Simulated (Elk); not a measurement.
# Au in Elk: relaxation of the atoms with RPBE

Aim: the relaxation of the atoms of Au with RPBE.

Everything below comes from runs of Elk 11.2.3 (patched build). Logs are shortened: lines on timing, memory, paths and dates and some standing lists are left out, and cuts for length are marked.

### Step 1. The cell of the first run

The cell holds a slab with vacuum, 5 atoms: a = 2.900 Å, b = 2.900 Å, c = 24.760 Å, α = 90.00°, β = 90.00°, γ = 120.00°.

### Step 2. Relaxation of the atoms, RPBE (the (0 0 1) slab of Au, cut from the database cell, not relaxed)

The input, elk.in:

```
tasks
  2

xctype
  100 117 130

rgkmax
  8.0

gmaxvr
  14.0

lmaxapw
  9

lmaxo
  8

nrmtscf
  1.5

nempty
  8

epspot
  1e-06

epsengy
  1e-05

maxscl
  120

stype
  3

swidth
  0.001837466

epsforce
  0.002

maxatpstp
  20

tforce
  .true.

maxlatvstp
  8

sppath
  './'

avec
  5.48020275760 0.00000000000 0.00000000000
  -2.74010137870 4.74599480592 0.00000000000
  0.00000000000 0.00000000000 46.78961884573

atoms
  1
  'Au.in'
  5
  0.6666666667 0.3333333334 0.3029079160   0.000 0.000 0.000
  0.3333333333 0.6666666666 0.4014539580   0.000 0.000 0.000
  0.6666666667 0.3333333334 0.5000000000   0.000 0.000 0.000
  0.3333333333 0.6666666666 0.5985460420   0.000 0.000 0.000
  0.6666666667 0.3333333334 0.6970920840   0.000 0.000 0.000

ngridk
  7 7 1
```

The input, Au.in:

```
 'Au'                                       : spsymb
 'gold'                                     : spname
  -79.0000                                  : spzn
   359048.0562                              : spmass
  0.225018E-06    2.4300    44.0868    700    : rminsp, rmt, rmaxsp, nrmt
  22                                        : nstsp
   1   0   1   2.00000  T                   : nsp, lsp, ksp, occsp, spcore
   2   0   1   2.00000  T
   2   1   1   2.00000  T
   2   1   2   4.00000  T
   3   0   1   2.00000  T
   3   1   1   2.00000  T
   3   1   2   4.00000  T
   3   2   2   4.00000  T
   3   2   3   6.00000  T
   4   0   1   2.00000  T
   4   1   1   2.00000  T
   4   1   2   4.00000  T
   4   2   2   4.00000  T
   4   2   3   6.00000  T
   4   3   3   6.00000  F
   4   3   4   8.00000  F
   5   0   1   2.00000  T
   5   1   1   2.00000  F
   5   1   2   4.00000  F
   5   2   2   4.00000  F
   5   2   3   6.00000  F
   6   0   1   1.00000  F
   1                                        : apword
    0.1500   0  F                           : apwe0, apwdm, apwve
   0                                        : nlx
   7                                        : nlorb
   0   2                                    : lorbl, lorbord
    0.1500   0  F                           : lorbe0, lorbdm, lorbve
    0.1500   1  F
   1   2                                    : lorbl, lorbord
    0.1500   0  F                           : lorbe0, lorbdm, lorbve
    0.1500   1  F
   2   2                                    : lorbl, lorbord
    0.1500   0  F                           : lorbe0, lorbdm, lorbve
    0.1500   1  F
   3   2                                    : lorbl, lorbord
    0.1500   0  F                           : lorbe0, lorbdm, lorbve
    0.1500   1  F
   3   2                                    : lorbl, lorbord
    0.1500   0  F                           : lorbe0, lorbdm, lorbve
   -2.9275   0  T
   1   2                                    : lorbl, lorbord
    0.1500   0  F                           : lorbe0, lorbdm, lorbve
   -2.0422   0  T
   2   2                                    : lorbl, lorbord
    0.1500   0  F                           : lorbe0, lorbdm, lorbve
   -0.2406   0  T
```

Potentials or basis: APW+lo.

The run is started by

```sh
$ OMP_NUM_THREADS=8 elk
```

INFO.OUT:

```text
┌─────────────────────────┐
│ Elk code version 11.2.3 │
└─────────────────────────┘

All units are atomic (Hartree, Bohr, etc.)

┌───────────────────────────────────────────────────┐
│ Geometry optimisation run resuming from STATE.OUT │
└───────────────────────────────────────────────────┘

Lattice vectors :
   5.480202758       0.000000000       0.000000000
  -2.740101379       4.745994806       0.000000000
   0.000000000       0.000000000       46.78961885

Reciprocal lattice vectors :
   1.146524241      0.6619460792      -0.000000000
   0.000000000       1.323892158       0.000000000
   0.000000000      -0.000000000      0.1342858835

Unit cell volume      :    1216.951843
Brillouin zone volume :   0.2038291119

Muffin-tin inner radius fraction :   0.1000000000E-01

Nuclei treated as point charges

Species : 1 (Au)
 parameters loaded from : Au.in
 name : gold
 nuclear charge    :   -79.00000000
 electronic charge :    79.00000000
 atomic mass :    359048.0562
 muffin-tin radius :    2.430000000
 number of radial points in muffin-tin :   1049
 inner part over the whole radius :   0.9957056120E-02
 number on inner part of muffin-tin    :    758
 approximate nuclear radius :   0.1033733540E-03
 number of mesh points to nuclear radius :    414
 atomic positions (lattice), magnetic fields (Cartesian) :
  1 :   0.00000000  0.00000000  0.00000000    0.00000000  0.00000000  0.00000000
  2 :   0.66666667  0.33333333  0.09992941    0.00000000  0.00000000  0.00000000
  3 :   0.00000000  0.00000000  0.19823829    0.00000000  0.00000000  0.00000000
  4 :   0.66666667  0.33333333  0.29654717    0.00000000  0.00000000  0.00000000
  5 :   0.00000000  0.00000000  0.39647657    0.00000000  0.00000000  0.00000000

Total number of atoms per unit cell :    5
Total muffin-tin volume :    300.5228055
 ratio of muffin-tin to unit cell volume :   0.2469471632

Spin treatment :
 spin-unpolarised

Number of Bravais lattice symmetries :   24
Number of crystal symmetries         :   12
Crystal has no inversion symmetry
Complex Hermitian eigensolver will be used

k-point grid :      7     7     1
k-point offset :    0.000000000       0.000000000       0.000000000
k-point set is reduced with full crystal symmetry group
Total number of k-points :       12

Muffin-tin radius times maximum |G+k| :    8.000000000
 using average radius
Maximum |G+k| for APW functions       :    3.292181070
Maximum (1/2)|G+k|²                   :    5.419228099
Maximum |G| for potential and density :    14.00000000
Constant for pseudocharge density :    9
 order of it for each species :   16
 order of it for pair densities of each species (exact exchange by exxq0 0: 18) :   13
Radial integration step length :    1

G-vector grid sizes :     25    25   210
Number of G-vectors :    56285

Maximum angular momentum used for
 APW functions            :    9
 outer part of muffin-tin :    8
 inner part of muffin-tin :    2

Total nuclear charge    :   -395.0000000
Total core charge       :    240.0000000
Total valence charge    :    155.0000000
Total excess charge     :    0.000000000
Total electronic charge :    395.0000000

Effective Wigner radius, rₛ :   0.9026704578

Number of empty states         :     40
Total number of valence states :    118
Total number of core states    :    240

Third-order local-orbitals added for an l without core states : T
Total number of local-orbitals :    190

Using Libxc version 7.0.0
Exchange-correlation functional :    100   117   130
 gga_x_rpbe; gga_c_pbe
 gradient requirement :    2
 generalised gradient approximation (GGA)

Smearing type :    3
 Fermi-Dirac
Smearing width :   0.1837466000E-02
Effective electronic temperature (K) :    580.2258717

Mixing type :    3
 Broyden mixing, J. Phys. A: Math. Gen. 17, L317 (1984)

Potential read in from STATE.OUT

┌──────────────────────────────┐
│ Self-consistent loop started │
└──────────────────────────────┘

┌─────────────────┐
│ Loop number : 1 │
└─────────────────┘

Energies :
 Fermi                       :     0.69462007451830E-01
 sum of occupied eigenvalues :     -58666.441394541
 electron kinetic            :      109443.93683916
 core electron kinetic       :      105026.57506231
 Coulomb                     :     -202855.94083033
 Coulomb potential           :     -165716.53377954
 nuclear-nuclear             :      29865.608710133
 electron-nuclear            :     -299829.30015421
 Madelung                    :     -119997.67394055
 xc potential                :     -2393.8444541623
 exchange                    :     -1805.9033584299
 correlation                 :     -24.299926171174
 electron entropic           :    -0.57926034431207E-03
 total energy                :     -95242.207855023

Density of states at Fermi energy :    52.51886046
 (states/Hartree/unit cell)

Estimated indirect band gap :   0.9052155568E-02
 from k-point 11 to k-point 4
Estimated direct band gap   :   0.2887797742E-01
 at k-point 4

Charges :
 core                        :    240.0000000
 valence                     :    155.0000000
 interstitial                :    9.197240198
 muffin-tins (core leakage)
  species : 1 (Au)
   atom 1                    :    77.14358567     (  0.7144031429E-03)
   atom 2                    :    77.17073224     (  0.7146108844E-03)
   atom 3                    :    77.17412398     (  0.7147231052E-03)
   atom 4                    :    77.17073224     (  0.7146108844E-03)
   atom 5                    :    77.14358567     (  0.7144031429E-03)
 total in muffin-tins        :    385.8027598
 total calculated charge     :    394.9955453
 total charge                :    395.0000000
 error                       :   0.4454723078E-02

┌─────────────────┐
│ Loop number : 2 │
└─────────────────┘

Energies :
 Fermi                       :     0.69486030723802E-01
 sum of occupied eigenvalues :     -58666.426156173
 electron kinetic            :      109443.91882159
 core electron kinetic       :      105026.56260236
 Coulomb                     :     -202855.93953887
 Coulomb potential           :     -165716.68440849
 nuclear-nuclear             :      29865.608710133
 electron-nuclear            :     -299829.14687062
 Madelung                    :     -119997.59733462
 xc potential                :     -2393.6605692759
 exchange                    :     -1805.9032345524
 correlation                 :     -24.299915857708
 electron entropic           :    -0.57938768318129E-03
 total energy                :     -95242.224447075

Density of states at Fermi energy :    52.52858262
 (states/Hartree/unit cell)

Estimated indirect band gap :   0.9053413510E-02
 from k-point 11 to k-point 4
Estimated direct band gap   :   0.2887105230E-01
 at k-point 4

Charges :
 core                        :    240.0000000
 valence                     :    155.0000000
 interstitial                :    9.197362360
 muffin-tins (core leakage)
  species : 1 (Au)
   atom 1                    :    77.14370584     (  0.7144042526E-03)
   atom 2                    :    77.17060647     (  0.7146100167E-03)
   atom 3                    :    77.17401303     (  0.7147229152E-03)
   atom 4                    :    77.17060647     (  0.7146100167E-03)
   atom 5                    :    77.14370584     (  0.7144042526E-03)
 total in muffin-tins        :    385.8026376
 total calculated charge     :    394.9955453
 total charge                :    395.0000000
 error                       :   0.4454733034E-02

RMS change in Kohn-Sham potential (target) :   0.2988066667E-02 (  0.1000000000E-05)
Absolute change in total energy (target)   :   0.1659205198E-01 (  0.1000000000E-04)

[... 13 loops left out; their totals and residuals stand in TOTENERGY.OUT and RMSDVS.OUT ...]

┌──────────────────┐
│ Loop number : 16 │
└──────────────────┘

Energies :
 Fermi                       :     0.69437574858443E-01
 sum of occupied eigenvalues :     -58666.428807247
 electron kinetic            :      109443.98499832
 core electron kinetic       :      105026.58547286
 Coulomb                     :     -202855.93601038
 Coulomb potential           :     -165718.24790704
 nuclear-nuclear             :      29865.608710133
 electron-nuclear            :     -299827.57609226
 Madelung                    :     -119996.81205686
 xc potential                :     -2392.1658985243
 exchange                    :     -1805.9023859435
 correlation                 :     -24.299716665138
 electron entropic           :    -0.58417942580899E-03
 total energy                :     -95242.153698850

Density of states at Fermi energy :    52.94533557
 (states/Hartree/unit cell)

Estimated indirect band gap :   0.9049152814E-02
 from k-point 11 to k-point 4
Estimated direct band gap   :   0.2879732061E-01
 at k-point 5

Charges :
 core                        :    240.0000000
 valence                     :    155.0000000
 interstitial                :    9.198426435
 muffin-tins (core leakage)
  species : 1 (Au)
   atom 1                    :    77.14309155     (  0.7143673767E-03)
   atom 2                    :    77.17062465     (  0.7145717870E-03)
   atom 3                    :    77.17414118     (  0.7147189163E-03)
   atom 4                    :    77.17062465     (  0.7145717870E-03)
   atom 5                    :    77.14309155     (  0.7143673767E-03)
 total in muffin-tins        :    385.8015736
 total calculated charge     :    394.9955440
 total charge                :    395.0000000
 error                       :   0.4455965132E-02

RMS change in Kohn-Sham potential (target) :   0.3045376518E-07 (  0.1000000000E-05)
Absolute change in total energy (target)   :   0.6009999197E-05 (  0.1000000000E-04)

Convergence targets achieved

┌──────────────────┐
│ Loop number : 17 │
└──────────────────┘

Energies :
 Fermi                       :     0.69437572333514E-01
 sum of occupied eigenvalues :     -58666.428808067
 electron kinetic            :      109443.98499711
 core electron kinetic       :      105026.58547261
 Coulomb                     :     -202855.93601048
 Coulomb potential           :     -165718.24789944
 nuclear-nuclear             :      29865.608710133
 electron-nuclear            :     -299827.57610005
 Madelung                    :     -119996.81206076
 xc potential                :     -2392.1659057377
 exchange                    :     -1805.9023859426
 correlation                 :     -24.299716663878
 electron entropic           :    -0.58417938393523E-03
 total energy                :     -95242.153700151

Density of states at Fermi energy :    52.94533214
 (states/Hartree/unit cell)

Estimated indirect band gap :   0.9049152824E-02
 from k-point 11 to k-point 4
Estimated direct band gap   :   0.2879732228E-01
 at k-point 4

Charges :
 core                        :    240.0000000
 valence                     :    155.0000000
 interstitial                :    9.198426406
 muffin-tins (core leakage)
  species : 1 (Au)
   atom 1                    :    77.14309153     (  0.7143673744E-03)
   atom 2                    :    77.17062468     (  0.7145717933E-03)
   atom 3                    :    77.17414118     (  0.7147189181E-03)
   atom 4                    :    77.17062468     (  0.7145717933E-03)
   atom 5                    :    77.14309153     (  0.7143673744E-03)
 total in muffin-tins        :    385.8015736
 total calculated charge     :    394.9955440
 total charge                :    395.0000000
 error                       :   0.4455965155E-02

┌──────────────────────────────┐
│ Self-consistent loop stopped │
└──────────────────────────────┘

Warning : core states of species 1 leak from the muffin-tin :   0.7147189181E-03

Wrote STATE.OUT

Warning : forces can be off the total's slope at a low rgkmax or by a GGA

Forces :
 species :    1 (Au)
  atom :    1
   Hellmann-Feynman          :    -0.00000000   -0.00000000    0.64089524
   IBS                       :     0.00000000    0.00000000   -0.64274115
   total force               :     0.00000000   -0.00000000   -0.00184591
   total magnitude           :     0.00184591
  atom :    2
   Hellmann-Feynman          :     0.00000000    0.00000000   -0.04439550
   IBS                       :    -0.00000000   -0.00000000    0.04374534
   total force               :     0.00000000    0.00000000   -0.00065016
   total magnitude           :     0.00065016
  atom :    3
   Hellmann-Feynman          :     0.00000000   -0.00000000   -0.00000000
   IBS                       :    -0.00000000    0.00000000   -0.00000000
   total force               :    -0.00000000    0.00000000   -0.00000000
   total magnitude           :     0.00000000
  atom :    4
   Hellmann-Feynman          :     0.00000000    0.00000000    0.04439550
   IBS                       :    -0.00000000   -0.00000000   -0.04374534
   total force               :     0.00000000   -0.00000000    0.00065016
   total magnitude           :     0.00065016
  atom :    5
   Hellmann-Feynman          :    -0.00000000   -0.00000000   -0.64089524
   IBS                       :     0.00000000    0.00000000    0.64274115
   total force               :     0.00000000   -0.00000000    0.00184591
   total magnitude           :     0.00184591
```

It took 7.9 min on 8 threads of Arm Neoverse V2, shared host; peak memory 0.8 GiB.

What came out:

```
Free energy                          : -2591671.0312 eV
Energy gained by relaxing            : 1.8 meV/atom
Ionic steps                          : 10
Largest force after relaxing         : 0.095 eV/Å
Band gap on the k mesh               : none (metal or under the smearing width)
Density of states at the Fermi level : 1.95 states/eV per cell
```

Forces in eV/Å, atoms in the order of the input:
```
Au   0.000  0.000 -0.095
Au   0.000  0.000 -0.033
Au   0.000  0.000  0.000
Au   0.000  0.000  0.033
Au   0.000  0.000  0.095
```

Step by step:
```
step  energy change (eV)  largest force (eV/Å)
   1              0.0000                0.2110
   2             -0.0003                0.2087
   3             -0.0012                0.1996
   4             -0.0024                0.1868
   5             -0.0037                0.1714
   6             -0.0051                0.1547
   7             -0.0063                0.1381
   8             -0.0070                0.1230
   9             -0.0083                0.1083
  10             -0.0092                0.0949
```

Final structure:
```
Au
1.0
     2.90000    0.00000    0.00000
    -1.45000    2.51147    0.00000
     0.00000    0.00000   24.76000
Au
5
Direct
  0.66667 0.33333 0.30291
  0.33333 0.66667 0.40284
  0.66667 0.33333 0.50115
  0.33333 0.66667 0.59945
  0.66667 0.33333 0.69938
```

Caveat: with lmaxo under 10 this program's forces and energies of distorted or low-symmetry cells aren't converged; forces at this basis size can be off by some per cent; some core charge leaks from the spheres. The run has no spin-orbit coupling, so splittings on Au are missing.
